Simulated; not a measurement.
The elements of this relaxed crystal are hidden behind letters.

```
lattice vectors (Å)
   4.9965    0.0000    0.0000
   0.0000    4.9965    0.0000
   0.0000    0.0000    7.6547
fractional positions
X 0.0345 0.0345 0.0000
X 0.4655 0.5345 0.7500
X 0.5345 0.4655 0.2500
X 0.9655 0.9655 0.5000
Z 0.2555 0.1459 0.1899
Z 0.3541 0.7555 0.9399
Z 0.6459 0.2445 0.4399
Z 0.7555 0.3541 0.0601
Z 0.2445 0.6459 0.5601
Z 0.7445 0.8541 0.6899
Z 0.1459 0.2555 0.8101
Z 0.8541 0.7445 0.3101
```

The calculation used DFT PBE, scalar-relativistic, plane waves, PAW. The final run on the 12-atom cell used 420 eV, a Γ-centred 6×6×4 mesh, 0.02 eV smearing and no spin polarisation.

- Space group: P4_32_12 (No. 96)
- Conventional cell: a = 4.997 Å, c = 7.655 Å
- Volume per atom: 15.93 Å³
- Density: 5.55 g/cm³
- Formation energy: −0.976 eV/atom
- Gap on the 6×6×4 mesh of the 12-atom cell: 2.90 eV

Energies are uncorrected and count from the elements' standard states at the same level.

**Question.** X is a p-block element of period 5 and Z is a p-block element of period 2. Which elements are they?

**Answer.** X = Te, Z = O, so the formula is TeO2. Density times volume gives a mean mass of 5.55 × 15.93/1.6605 = 53.2 u per atom, and this set has 53.2 u. Te has 2 O at 1.91 Å and 2 O at 2.17 Å; O is surrounded by 1 Te at 1.91 Å and 1 Te at 2.17 Å. Other sets within the hints have nearly the same mass, so mass alone doesn't settle it; this one was computed.

Spin–orbit coupling, which can matter for Te, is left out. Kohn–Sham gaps at this level usually fall short of measured ones. The missing spin–orbit coupling can work the other way here. Symmetry constrained the relaxation, so the result can be a saddle point.

Wall times with 12 atoms in the input, where recorded: PBE single point, 5.8 s; PBE cell relaxation (2 runs), 51 s to 2.4 min each. They ran on one thread of Intel Xeon 6975P-C (Granite Rapids). Launch command: `dft run input.yaml --threads 1 --pin off --max-ram 2560MiB --backend cpu --events-out ev --progress --plain --runs-dir out`. Each time covers all that its run computed. The hosts were shared, and the program was a development build.
